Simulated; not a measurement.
SrCd, one cell by several methods

```
Sr Cd
1.0
     4.00300    0.00000    0.00000
     0.00000    4.00300    0.00000
     0.00000    0.00000    4.00300
Sr Cd
1 1
Direct
  0.50000 0.50000 0.50000
  0.00000 0.00000 0.00000
```

Atom numbers follow the list: Sr1, Cd2.

The cell is COD entry 2310286, as deposited and not checked against the literature; nothing was relaxed.

Methods: DFT, PBEsol, PAW with the program's default frozen-core files, scalar-relativistic; DFT, PBEsol, all-electron LAPW, scalar-relativistic.

For PAW: a Γ-centred 10×10×10 k mesh, Fermi–Dirac smearing of 0.08 eV, cutoff 420 eV, no spin polarisation; the PAW files were made with PBE, and the program remakes their frozen cores for this functional. LAPW targets a basis error of 0.5 meV/atom. The runs share mesh, smearing and spin set-up. Plane-wave (PAW) pressures include the program's estimate of the Pulay term.

Stress and pressure are positive in compression.

Levels count from the Fermi level.

PAW results:

| quantity | PAW |
| --- | --- |
| pressure (GPa) | -0.45 |
| highest filled level at R (eV) | -0.760 |
| highest filled level at M (eV) | -0.004 |
| lowest empty level at M (eV) | 1.121 |
| highest filled level at Γ (eV) | -5.812 |
| lowest empty level at Γ (eV) | 1.357 |

(1) What does full-potential LAPW give for the same quantities?

Answers

(1) 
```
                      quantity    LAPW
                pressure (GPa)   -0.45
highest filled level at R (eV)  -0.760
highest filled level at M (eV)  -0.004
  lowest empty level at M (eV)   1.121
highest filled level at Γ (eV)  -5.812
  lowest empty level at Γ (eV)   1.358
```

Of two timed runs behind this (inputs of 2 atoms), the shorter took 5.3 s of wall time and the longer 13 s, on one thread (processor not recorded). The program was a development build.
